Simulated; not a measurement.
**Ta$_{2}$Si: strain energy, fitted**

Ta$_{2}$Si, I4/mcm, a = 6.193 Å, c = 5.083 Å. The structure is a Materials Project entry; whether it is the stable form wasn't checked. The program: PBE, PAW, 420 eV, Γ-centred 6×6×8 mesh on 12 atoms, Gaussian smearing 0.10 eV; no spin polarisation. Series: strain along c alone, the other axes held, atoms relaxed; x is the strain in per cent. y is the free energy over the unstrained cell, V0 = 16.242 Å³/atom.

```tsv
x (%)	y (meV/atom)
-3.0	?
-2.0	7.14
-1.0	1.73
0.0	0.00
1.0	1.47
2.0	5.85
3.0	12.99
```

Question: Fit y = c2 x² + c3 x³ to the other rows, turn c2 into a modulus, and predict the missing energy.

Answer: Least squares on the rows shown. y = 1.6396 x² − 0.067842 x³. In eV per unit strain² c2 is 16.40; this is C33 with relaxed ions (E = ½ C33 V0 ε²): 2 × 16.40 × 160.2 / (16.242) = 323 GPa. The unstrained cell keeps some stress along the strain, worth a slope of -0.07 meV/atom per %, which the form leaves out. At x = -3.0 the fit asked for gives 16.59 meV/atom. The run gave 16.69 meV/atom, so the fit is 0.10 meV/atom too low, within twice the rms miss on the fitted rows (0.09 meV/atom).

Spin–orbit coupling is left out, which can shift energies with elements as heavy as these.

Wall time of the runs with 12 atoms in the input, where recorded: PBE single point, 48 s; PBE relaxation (6 runs), 2.6 to 3.2 min each. They ran on one thread of Intel Xeon at 2.7 GHz. Each time covers all that its run computed. The hosts were shared, so the times are rough. The program was a development build.
